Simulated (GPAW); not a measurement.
Runs of GPAW 26.7.0 on MgO. It takes space group Fm-3m (No. 225, cubic). Conventional cell: a = 4.194 Å, b = 4.194 Å, c = 4.194 Å, α = 90.00°, β = 90.00°, γ = 90.00°. Mg (site symmetry m-3m) is surrounded by 6 O at 2.10 Å. O (site symmetry m-3m) is surrounded by 6 Mg at 2.10 Å. The cell is a database's computed one.

```csv
level,potentials or basis,cell,eigensolver,optimizer,fmax,max steps,target pressure,gap on the mesh (eV),pressure (GPa),relaxed volume (Å³/atom)
BLYP+D3(BJ),"PAW data sets generated in the run's folder for this functional, pw",relaxed,davidson,FIRE,0.01 eV/Å,100,-,5.36,0.1,9.05
revPBE+D4,"the program's PAW data sets (release 1.2.1) made for this functional, pw",relaxed,-,FIRE,0.02 eV/Å,40,-,4.73,-0.3,9.46
PBEsol+D4,"PAW data sets generated in the run's folder for this functional, pw",relaxed to 10 GPa,-,BFGS,0.02 eV/Å,60,10 GPa,5.27,10.3,-
RPBE+D4,"the program's PAW data sets (release 1.2.1) made for this functional, pw",relaxed to 1 GPa,-,BFGS,0.01 eV/Å,60,1 GPa,4.80,1.1,-
revPBE+D3(BJ),"the program's PAW data sets (release 1.2.1) made for this functional, pw",relaxed,-,BFGS,0.05 eV/Å,100,-,4.98,0.6,-
PBEsol+D3(BJ),"PAW data sets generated in the run's folder for this functional, pw",relaxed,-,BFGS,0.05 eV/Å,60,-,4.86,0.0,(a)
RPBE+D3(BJ),"the program's PAW data sets (release 1.2.1) made for this functional, pw",relaxed,-,BFGS,0.02 eV/Å,60,-,5.84,-0.1,(b)
```

Alike in all rows: task relaxation of cell and atoms; no spin polarisation; k mesh 11 × 11 × 11; cutoff (eV) 800; smearing fermi-dirac 0.05 eV.

Q: Fill in the values left out.

A: (a) 9.15; (b) 8.50.

Caveats: the real-space grid changes only in steps as the cell moves; the relaxation stopped at its first step, so nothing moved (some runs).

Wall time of the runs with 2 atoms in the input: revPBE+D3(BJ) cell relaxation, 12 s; PBEsol+D3(BJ) cell relaxation, 28 s; RPBE+D3(BJ) cell relaxation, 38 s; PBEsol+D4 cell relaxation, 66 s; RPBE+D4 cell relaxation, 68 s; BLYP+D3(BJ) cell relaxation, 75 s; revPBE+D4 cell relaxation, 2.7 min. They ran on one thread of Arm Neoverse V2. This isn't a like-for-like benchmark. The hosts were shared with other jobs.
